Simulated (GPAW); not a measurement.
# Nb (Im-3m) in GPAW: notebook

Aim: see how the results for Nb move with the level of theory and the settings. Levels: r2SCAN+D3(BJ), WC, PBEsol. Tasks: equation of state.

Everything below comes from runs of GPAW 26.7.0. Logs are shortened: lines on timing, memory, paths and dates and some standing lists are left out, and cuts for length are marked. The log counts tension as positive stress, the text compression.

**Measured values to compare with.**

“Pressure effects on the electronic structure and superconductivity of (TaNb)0.67(HfZrTi)0.33 high entropy alloy”, 2019, arxiv:1910.08312 quotes, for a bulk crystal of Nb: bulk modulus 169 GPa.

The results are compared with them further down.

## (1) Starting point

It takes space group Im-3m (No. 229, cubic). Conventional cell: a = 3.328 Å, b = 3.328 Å, c = 3.328 Å, α = 90.00°, β = 90.00°, γ = 90.00°. Nb (site symmetry m-3m) has 8 Nb at 2.88 Å as nearest neighbours.

## (2) Equation of state, r2SCAN+D3(BJ)

run.py

```python
from ase.calculators.mixing import SumCalculator
from ase.eos import EquationOfState
from ase.io import Trajectory
from ase.spacegroup import crystal
from ase.units import GPa
from dftd3.ase import DFTD3
from gpaw import GPAW, PW

# Nb 2a
atoms = crystal(['Nb'],
                basis=[[0.0, 0.0, 0.0]],
                spacegroup=229, setting=1,  # Im-3m
                cellpar=[3.3279, 3.3279, 3.3279, 90.0, 90.0, 90.0],
                primitive_cell=True)

traj = Trajectory('eos.traj', 'w')
volumes, energies = [], []
for x in [0.94, 0.96, 0.98, 1.0, 1.02, 1.04, 1.06]:
    a = atoms.copy()
    a.set_cell(atoms.cell * x**(1 / 3), scale_atoms=True)
    calc = GPAW(mode=PW(600),
                xc='MGGA_X_R2SCAN+MGGA_C_R2SCAN',
                kpts={'size': (11, 11, 11), 'gamma': True},
                occupations={'name': 'fermi-dirac', 'width': 0.05},
                nbands=15,
                convergence={'density': 1e-05, 'energy': 1e-05},
                maxiter=150,
                txt=f'eos-{x:.2f}.txt')
    a.calc = SumCalculator([calc, DFTD3(method='r2scan', damping='d3bj')])
    energies.append(a.get_potential_energy())
    volumes.append(a.get_volume())
    p = -a.get_stress()[:3].mean() / GPa
    calc.write(f'eos-{x:.2f}.gpw')
    traj.write(a)
    print(f'{x:.2f} {volumes[-1]:10.4f} A^3 {energies[-1]:14.6f} eV {p:9.3f} GPa', flush=True)

v0, e0, B = EquationOfState(volumes, energies, eos='birchmurnaghan').fit()
print(f'V0 = {v0:.4f} A^3, E0 = {e0:.6f} eV, B0 = {B / GPa:.2f} GPa')
```

Potentials or basis: GPAW PAW data sets (gpaw-data 1.2.1), pw.

On the command line:

```console
$ OMP_NUM_THREADS=1 python run.py
```

Standard output:

```text
__  _  _
 | _ |_)|_||  |
 |__||  | ||/\| - 26.7.0

Input parameters:
  mode=PW(ecut=600.0),
  convergence={'density': 1e-05, 'energy': 1e-05},
  kpts=MonkhorstPack(size=(11, 11, 11), gamma=True),
  maxiter=150,
  nbands=15,
  occupations=Occupations(name='fermi-dirac', width=0.05),
  xc=XC(name='MGGA_X_R2SCAN+MGGA_C_R2SCAN')

Diagonalizing LCAO Hamiltonian
Converting LCAO to pw mode

       Nb

Atoms  # Å, Bohr magnetons
|   | symbol |        x |        y |        z |    initial magnetic moments |
|---|--------|----------|----------|----------|-----------------------------|
| 0 |     Nb | 0.000000 | 0.000000 | 0.000000 | ( 0.0000,  0.0000,  0.0000) |

Unit cell  # Å
| periodic |         x |         y |         z |  lengths |     angles |
|----------|-----------|-----------|-----------|----------|------------|
|      yes | -1.641461 |  1.641461 |  1.641461 | 2.843095 | 109.471221 |
|      yes |  1.641461 | -1.641461 |  1.641461 | 2.843095 | 109.471221 |
|      yes |  1.641461 |  1.641461 | -1.641461 | 2.843095 | 109.471221 |

Number of symmetries: 48
Symmetry operations  # r_c * U_cc + t_c -> r_c
|    | kind |            matrix            |
|----|------|------------------------------|
|  0 |  σ   |  1, 1, 1,  0, 0,-1,  0,-1, 0 |
|  1 |  C4  |  1, 1, 1,  0, 0,-1, -1, 0, 0 |
|  2 |  C2  |  1, 1, 1,  0,-1, 0,  0, 0,-1 |
|  3 |  S6  |  1, 1, 1,  0,-1, 0, -1, 0, 0 |
|  4 |  S6  |  1, 1, 1, -1, 0, 0,  0, 0,-1 |
|  5 |  C4  |  1, 1, 1, -1, 0, 0,  0,-1, 0 |
|  6 |  E   |  1, 0, 0,  0, 1, 0,  0, 0, 1 |
|  7 |  σ   |  1, 0, 0,  0, 1, 0, -1,-1,-1 |
|  8 |  σ   |  1, 0, 0,  0, 0, 1,  0, 1, 0 |
|  9 |  C3  |  1, 0, 0,  0, 0, 1, -1,-1,-1 |
| 10 |  C3  |  1, 0, 0, -1,-1,-1,  0, 1, 0 |
| 11 |  σ   |  1, 0, 0, -1,-1,-1,  0, 0, 1 |
| 12 |  σ   |  0, 1, 0,  1, 0, 0,  0, 0, 1 |
| 13 |  C2  |  0, 1, 0,  1, 0, 0, -1,-1,-1 |
| 14 |  C3  |  0, 1, 0,  0, 0, 1,  1, 0, 0 |
| 15 |  S4  |  0, 1, 0,  0, 0, 1, -1,-1,-1 |
| 16 |  S4  |  0, 1, 0, -1,-1,-1,  1, 0, 0 |
| 17 |  C3  |  0, 1, 0, -1,-1,-1,  0, 0, 1 |
| 18 |  C3  |  0, 0, 1,  1, 0, 0,  0, 1, 0 |
| 19 |  S4  |  0, 0, 1,  1, 0, 0, -1,-1,-1 |
| 20 |  σ   |  0, 0, 1,  0, 1, 0,  1, 0, 0 |
| 21 |  C3  |  0, 0, 1,  0, 1, 0, -1,-1,-1 |
| 22 |  C2  |  0, 0, 1, -1,-1,-1,  1, 0, 0 |
| 23 |  S4  |  0, 0, 1, -1,-1,-1,  0, 1, 0 |
| 24 |  C4  |  0, 0,-1,  1, 1, 1,  0,-1, 0 |
| 25 |  σ   |  0, 0,-1,  1, 1, 1, -1, 0, 0 |
| 26 |  S6  |  0, 0,-1,  0,-1, 0,  1, 1, 1 |
| 27 |  C2  |  0, 0,-1,  0,-1, 0, -1, 0, 0 |
| 28 |  C4  |  0, 0,-1, -1, 0, 0,  1, 1, 1 |
| 29 |  S6  |  0, 0,-1, -1, 0, 0,  0,-1, 0 |
| 30 |  S6  |  0,-1, 0,  1, 1, 1,  0, 0,-1 |
| 31 |  C4  |  0,-1, 0,  1, 1, 1, -1, 0, 0 |
| 32 |  C4  |  0,-1, 0,  0, 0,-1,  1, 1, 1 |
| 33 |  S6  |  0,-1, 0,  0, 0,-1, -1, 0, 0 |
| 34 |  σ   |  0,-1, 0, -1, 0, 0,  1, 1, 1 |
| 35 |  C2  |  0,-1, 0, -1, 0, 0,  0, 0,-1 |
| 36 |  C2  | -1, 0, 0,  1, 1, 1,  0, 0,-1 |
| 37 |  S6  | -1, 0, 0,  1, 1, 1,  0,-1, 0 |
| 38 |  S6  | -1, 0, 0,  0, 0,-1,  1, 1, 1 |
| 39 |  C2  | -1, 0, 0,  0, 0,-1,  0,-1, 0 |
| 40 |  C2  | -1, 0, 0,  0,-1, 0,  1, 1, 1 |
| 41 |  i   | -1, 0, 0,  0,-1, 0,  0, 0,-1 |
| 42 |  S4  | -1,-1,-1,  1, 0, 0,  0, 1, 0 |
| 43 |  C3  | -1,-1,-1,  1, 0, 0,  0, 0, 1 |
| 44 |  C3  | -1,-1,-1,  0, 1, 0,  1, 0, 0 |
| 45 |  σ   | -1,-1,-1,  0, 1, 0,  0, 0, 1 |
| 46 |  S4  | -1,-1,-1,  0, 0, 1,  1, 0, 0 |
| 47 |  C2  | -1,-1,-1,  0, 0, 1,  0, 1, 0 |

BZ-sampling:
  Number of BZ points: 1331
  Number of IBZ points: 56

  Monkhorst-Pack size: [11, 11, 11]
  Monkhorst-Pack shift: [0, 0, 0]

K-points  # in reciprocal-cell coordinates
|     |                                coordinates |     weight |
|-----|--------------------------------------------|------------|
|   0 | (  0.00000000,   0.00000000,   0.00000000) | 0.00075131 |
|   1 | (  0.09090909,   0.00000000,   0.00000000) | 0.00901578 |
|   2 | (  0.09090909,   0.09090909,  -0.09090909) | 0.00450789 |
|   3 | (  0.18181818,   0.00000000,  -0.09090909) | 0.01803156 |
|   4 | (  0.18181818,   0.00000000,   0.00000000) | 0.00901578 |
|   5 | (  0.18181818,   0.09090909,  -0.09090909) | 0.01803156 |
|   6 | (  0.18181818,   0.18181818,  -0.18181818) | 0.00450789 |
|   7 | (  0.27272727,  -0.09090909,  -0.09090909) | 0.00601052 |
|   8 | (  0.27272727,   0.00000000,  -0.09090909) | 0.03606311 |
|   9 | (  0.27272727,   0.00000000,   0.00000000) | 0.00901578 |
| ... |                                            |            |
|  55 | (  0.45454545,   0.45454545,   0.45454545) | 0.00601052 |

Plane wave coefficients: 603
Cutoff: 600.0 eV

Spin-components: 1 (collinear spins)
Bands:           15
Projectors:      6
Spin-degeneracy: 2
Datatype:        complex128

Parallelization:
  kpt:    1
  domain: 1
  band:   1

Density:
  Valence electrons: 13.0
  Components: 1
  Grid points: [18 18 18]
  Charge: 0.0  # |e|

Potential:
  Grid points: [18 18 18]

species:
  Nb:
    name:    Niobium
    Z:       41.0
    valence: 13
    core:    28
    charge:  0.0  # [|e|]
    compensation charges:
      type: gauss
      rc: 0.40  # [Å]
      lmax: 2
    cutoffs:
      filter: 2.35  # [Å]
      core: 1.51  # [Å]
    projectors
    | kind |    occ | energy [eV] | rcut [Å] |
    |------|--------|-------------|----------|
    |   4s |  2.000 |     -58.361 |    1.323 |
    |   5s |  1.000 |      -3.980 |    1.323 |
    |   4p |  6.000 |     -34.526 |    1.323 |
    |   5p |  0.000 |      -1.111 |    1.323 |
    |   4d |  4.000 |      -3.041 |    1.244 |
    |    d |        |      24.171 |    1.244 |

    Using partial waves for Nb as LCAO basis

Reference energy: -103906.147789  # eV

eigensolver:
  PPCG
  Converge bands: occupied
  niter=2

density mixing:
  MSR1-Mixer
  Pratt-step length: 0.05
  Maximum mixing coefficient: 0.75
  Old densities: 10
  SVD Regularization: 0.005
  Good broyden scale: 1.0
  Trust region scale: 1.0
  Backstep threshold: 4.0
  History deletion threshold: 6.0
  Fourier metric: weight=20.0, sigma=0.015

occupation numbers:
  Fermi-Dirac:
    width: 0.0500  # eV

poisson solver:
  ecut: 4800.0  # eV

xc functional:
  name: MGGA_X_R2SCAN+MGGA_C_R2SCAN with 2 nearest neighbor stencil

convergence criteria:
[... 6 lines left out ...]
|iter     | |      energy | eigst |  dens |
|---------|-|-------------|-------|-------|
|iter:   1| |  -26.286519 | +0.13 |       |
|iter:   2| |  -22.071404 | -1.65 | -1.02 |
|iter:   3| |  -21.775891 | -1.67 | -1.08 |
|iter:   4| |  -21.756343 | -2.01 | -1.46 |
|iter:   5| |  -21.763477 | -3.36 | -2.15 |
|iter:   6| |  -21.764449 | -3.90 | -2.59 |
|iter:   7| |  -21.764454 | -6.52 | -3.70 |
|iter:   8| |  -21.764453c| -7.14 | -4.04 |
|iter:   9| |  -21.764453c| -7.56c| -4.83 |
|iter:  10| |  -21.764453c| -8.23c| -5.41c|

Converged in 10 steps
Energy contributions relative to reference atoms: (reference = -103906.147789)

Energy contributions:
  Kinetic:          -3.810561
  Coulomb:          -0.588021
  Zero:             -0.086541
  External:          0.000000
  Xc:              -17.272511
  Entropy:          -0.013640
  Spinorbit:         0.000000
  ----------------------------
  Free energy:     -21.771273
  Extrapolated:    -21.764453

dipole moment: (-6.014762, -6.014762, -6.014762)  # |e|*Ang

Fermi level: 11.522
Eigenvalues  # (at kpt = [0.000, 0.000, 0.000])
| band index |      eig [eV] | occ [0-2] |
|------------|---------------|-----------|
|          0 |       -44.586 |     2.000 |
|          1 |       -19.126 |     2.000 |
|          2 |       -19.126 |     2.000 |
|          3 |       -19.126 |     2.000 |
|          4 |         5.286 |     2.000 |
|          5 |        11.988 |     0.000 |
|          6 |        11.988 |     0.000 |
|          7 |        11.988 |     0.000 |
|          8 |        15.166 |     0.000 |
|          9 |        15.166 |     0.000 |
|         10 |        26.788 |     0.000 |
|         11 |        26.788 |     0.000 |
|         12 |        26.788 |     0.000 |
|        ... |               |           |
|         14 |        37.900 |     0.000 |

No gap
No difference between direct/indirect transitions

Stress tensor  # eV/Ang^3
|         x |         y |         z |
|-----------|-----------|-----------|
| -0.025839 | -0.000000 | -0.000000 |
| -0.000000 | -0.025839 |  0.000000 |
| -0.000000 |  0.000000 | -0.025839 |

# Writing to eos-0.96.gpw (mode='')
```

Wall time 4.6 min (1 thread of Arm Neoverse V1, shared host); peak memory 0.68 GiB.

What came out:

| Property | Result |
| --- | --- |
| Equilibrium volume | 17.78 Å³/atom (rough: see the caveat) |
| Bulk modulus | 188 GPa (rough) |

Energy against volume, from the lowest point:
| volume (Å³/atom) | energy (meV/atom) |
| --- | --- |
| 17.322 | 7.09 |
| 17.691 | 0.00 |
| 18.060 | 2.18 |
| 18.428 | 12.58 |
| 18.797 | 30.50 |
| 19.165 | 55.22 |
| 19.534 | 86.05 |

Caveat: the PAW data sets were made with another functional, which shifts forces and pressure a little.

## (3) Equation of state, WC

run.py

```python
import spglib
from ase import Atoms
from ase.eos import EquationOfState
from ase.io import Trajectory, read
from ase.units import GPa
from gpaw import GPAW, PW, setup_paths

setup_paths.insert(0, '.')

atoms = read('Nb.cif')
cell, positions, numbers = spglib.find_primitive(
    (atoms.cell[:], atoms.get_scaled_positions(), atoms.numbers), symprec=1e-4)
atoms = Atoms(numbers, cell=cell, scaled_positions=positions, pbc=True)

traj = Trajectory('eos.traj', 'w')
volumes, energies = [], []
for x in [0.94, 0.96, 0.98, 1.0, 1.02, 1.04, 1.06]:
    a = atoms.copy()
    a.set_cell(atoms.cell * x**(1 / 3), scale_atoms=True)
    calc = GPAW(mode=PW(600),
                xc='WC',
                kpts={'size': (11, 11, 11), 'gamma': True},
                occupations={'name': 'fermi-dirac', 'width': 0.05},
                nbands=15,
                convergence={'density': 1e-05, 'energy': 1e-05},
                maxiter=150,
                txt=f'eos-{x:.2f}.txt')
    a.calc = calc
    energies.append(a.get_potential_energy(force_consistent=True))
    volumes.append(a.get_volume())
    p = -a.get_stress()[:3].mean() / GPa
    calc.write(f'eos-{x:.2f}.gpw')
    traj.write(a)
    print(f'{x:.2f} {volumes[-1]:10.4f} A^3 {energies[-1]:14.6f} eV {p:9.3f} GPa', flush=True)

v0, e0, B = EquationOfState(volumes, energies, eos='birchmurnaghan').fit()
print(f'V0 = {v0:.4f} A^3, E0 = {e0:.6f} eV, B0 = {B / GPa:.2f} GPa')
```

Nb.cif

```cif
data_Nb
_cell_length_a 3.32790000
_cell_length_b 3.32790000
_cell_length_c 3.32790000
_cell_angle_alpha 90.00000000
_cell_angle_beta 90.00000000
_cell_angle_gamma 90.00000000
_space_group_name_H-M_alt 'Im-3m'
_space_group_name_Hall '-I 4 2 3'
_space_group_IT_number 229
loop_
_space_group_symop_operation_xyz
'x,y,z'
'-x,-y,-z'
'-y,x,z'
'y,-x,-z'
'-x,-y,z'
'x,y,-z'
'y,-x,z'
'-y,x,-z'
'x,-y,-z'
'-x,y,z'
'-y,-x,-z'
'y,x,z'
'-x,y,-z'
'x,-y,z'
'y,x,-z'
'-y,-x,z'
'z,x,y'
'-z,-x,-y'
'z,-y,x'
'-z,y,-x'
'z,-x,-y'
'-z,x,y'
'z,y,-x'
'-z,-y,x'
'-z,x,-y'
'z,-x,y'
'-z,-y,-x'
'z,y,x'
'-z,-x,y'
'z,x,-y'
'-z,y,x'
'z,-y,-x'
'y,z,x'
'-y,-z,-x'
'x,z,-y'
'-x,-z,y'
'-y,z,-x'
'y,-z,x'
'-x,z,y'
'x,-z,-y'
'-y,-z,x'
'y,z,-x'
'-x,-z,-y'
'x,z,y'
'y,-z,-x'
'-y,z,x'
'x,-z,y'
'-x,z,-y'
'x+1/2,y+1/2,z+1/2'
'-x+1/2,-y+1/2,-z+1/2'
'-y+1/2,x+1/2,z+1/2'
'y+1/2,-x+1/2,-z+1/2'
'-x+1/2,-y+1/2,z+1/2'
'x+1/2,y+1/2,-z+1/2'
'y+1/2,-x+1/2,z+1/2'
'-y+1/2,x+1/2,-z+1/2'
'x+1/2,-y+1/2,-z+1/2'
'-x+1/2,y+1/2,z+1/2'
'-y+1/2,-x+1/2,-z+1/2'
'y+1/2,x+1/2,z+1/2'
'-x+1/2,y+1/2,-z+1/2'
'x+1/2,-y+1/2,z+1/2'
'y+1/2,x+1/2,-z+1/2'
'-y+1/2,-x+1/2,z+1/2'
'z+1/2,x+1/2,y+1/2'
'-z+1/2,-x+1/2,-y+1/2'
'z+1/2,-y+1/2,x+1/2'
'-z+1/2,y+1/2,-x+1/2'
'z+1/2,-x+1/2,-y+1/2'
'-z+1/2,x+1/2,y+1/2'
'z+1/2,y+1/2,-x+1/2'
'-z+1/2,-y+1/2,x+1/2'
'-z+1/2,x+1/2,-y+1/2'
'z+1/2,-x+1/2,y+1/2'
'-z+1/2,-y+1/2,-x+1/2'
'z+1/2,y+1/2,x+1/2'
'-z+1/2,-x+1/2,y+1/2'
'z+1/2,x+1/2,-y+1/2'
'-z+1/2,y+1/2,x+1/2'
'z+1/2,-y+1/2,-x+1/2'
'y+1/2,z+1/2,x+1/2'
'-y+1/2,-z+1/2,-x+1/2'
'x+1/2,z+1/2,-y+1/2'
'-x+1/2,-z+1/2,y+1/2'
'-y+1/2,z+1/2,-x+1/2'
'y+1/2,-z+1/2,x+1/2'
'-x+1/2,z+1/2,y+1/2'
'x+1/2,-z+1/2,-y+1/2'
'-y+1/2,-z+1/2,x+1/2'
'y+1/2,z+1/2,-x+1/2'
'-x+1/2,-z+1/2,-y+1/2'
'x+1/2,z+1/2,y+1/2'
'y+1/2,-z+1/2,-x+1/2'
'-y+1/2,z+1/2,x+1/2'
'x+1/2,-z+1/2,y+1/2'
'-x+1/2,z+1/2,-y+1/2'
loop_
_atom_site_label
_atom_site_type_symbol
_atom_site_symmetry_multiplicity
_atom_site_Wyckoff_symbol
_atom_site_fract_x
_atom_site_fract_y
_atom_site_fract_z
_atom_site_occupancy
Nb1 Nb 2 a 0.0000000000 0.0000000000 0.0000000000 1
```

Potentials or basis: PAW data sets generated in the run's folder for this functional, pw.

On the command line:

```console
$ gpaw-setup -f WC Nb
$ OMP_NUM_THREADS=1 python run.py
```

It took 83 s on 1 thread of Arm Neoverse V1, shared host; peak memory 0.18 GiB.

Results (log left out):

- Equilibrium volume: 17.61 Å³/atom
- Bulk modulus: 181 GPa
- Pressure derivative of the bulk modulus: 3.4

Energy against volume, from the lowest point:
```
volume (Å³/atom)  energy (meV/atom)
          17.322               2.58
          17.691               0.00
          18.060               5.95
          18.428              19.73
          18.797              40.65
          19.165              68.09
          19.534             101.44
```

## (4) Equation of state, PBEsol

Changes to run.py since step 3:

```diff
@@ -1,3 +1 @@
-import spglib
-from ase import Atoms
 from ase.eos import EquationOfState
@@ -10,5 +8,2 @@
 atoms = read('Nb.cif')
-cell, positions, numbers = spglib.find_primitive(
-    (atoms.cell[:], atoms.get_scaled_positions(), atoms.numbers), symprec=1e-4)
-atoms = Atoms(numbers, cell=cell, scaled_positions=positions, pbc=True)
 
@@ -20,3 +15,3 @@
     calc = GPAW(mode=PW(600),
-                xc='WC',
+                xc='PBEsol',
                 kpts={'size': (11, 11, 11), 'gamma': True},
```

Nb.cif

```cif
data_Nb
_cell_length_a 2.88204594
_cell_length_b 2.88204594
_cell_length_c 2.88204594
_cell_angle_alpha 109.47122063
_cell_angle_beta 109.47122063
_cell_angle_gamma 109.47122063
_space_group_name_H-M_alt 'P1'
_space_group_name_Hall 'P 1'
_space_group_IT_number 1
loop_
_space_group_symop_operation_xyz
'x,y,z'
loop_
_atom_site_label
_atom_site_type_symbol
_atom_site_symmetry_multiplicity
_atom_site_Wyckoff_symbol
_atom_site_fract_x
_atom_site_fract_y
_atom_site_fract_z
_atom_site_occupancy
Nb1 Nb 1 a 0.0000000000 0.0000000000 0.0000000000 1
```

On the command line:

```console
$ gpaw-setup -f PBEsol Nb
$ OMP_NUM_THREADS=1 python run.py
```

Wall time 83 s (1 thread of Arm Neoverse V1, shared host); peak memory 0.19 GiB.

Results (log left out):

```yaml
Equilibrium_volume: 17.52 Å³/atom
Bulk_modulus: 181 GPa
Pressure_derivative_of_the_bulk_modulus: 3.3
```

Energy against volume, from the lowest point:
| volume (Å³/atom) | energy (meV/atom) |
| --- | --- |
| 17.322 | 0.40 |
| 17.691 | 0.00 |
| 18.060 | 7.97 |
| 18.428 | 23.66 |
| 18.797 | 46.39 |
| 19.165 | 75.53 |
| 19.534 | 110.49 |

## (5) Summary

```csv
level,potentials or basis,V0 of scaled cells (Å³/atom),B0 (GPa)
r2SCAN+D3(BJ),"GPAW PAW data sets (gpaw-data 1.2.1), pw",-,-
WC,"PAW data sets generated in the run's folder for this functional, pw",17.61,181
PBEsol,"PAW data sets generated in the run's folder for this functional, pw",17.52,181
```

Alike in all rows: task equation of state; no spin polarisation; cell as given; k mesh 11 × 11 × 11; cutoff (eV) 600; smearing fermi-dirac 0.05 eV.

Caveats: the PAW data sets were made with another functional, which shifts forces and pressure a little (some runs).

Total energies depend on the potentials used, so only differences within one code and one set of settings carry meaning.

## (6) Against experiment

Step 3. Against the measured bulk modulus of Nb, 169 GPa (quoted in “Pressure effects on the electronic structure and superconductivity of (TaNb)0.67(HfZrTi)0.33 high entropy alloy”, 2019, arxiv:1910.08312), the calculated 181 GPa is off by +7.3 %. The fit is for a static lattice scaled at fixed shape and fixed fractional positions.

Step 4. Measured bulk modulus of Nb: 169 GPa (quoted in “Pressure effects on the electronic structure and superconductivity of (TaNb)0.67(HfZrTi)0.33 high entropy alloy”, 2019, arxiv:1910.08312). This calculation gives 181 GPa (+7.3 %). The fit is for a static lattice scaled at fixed shape and fixed fractional positions.
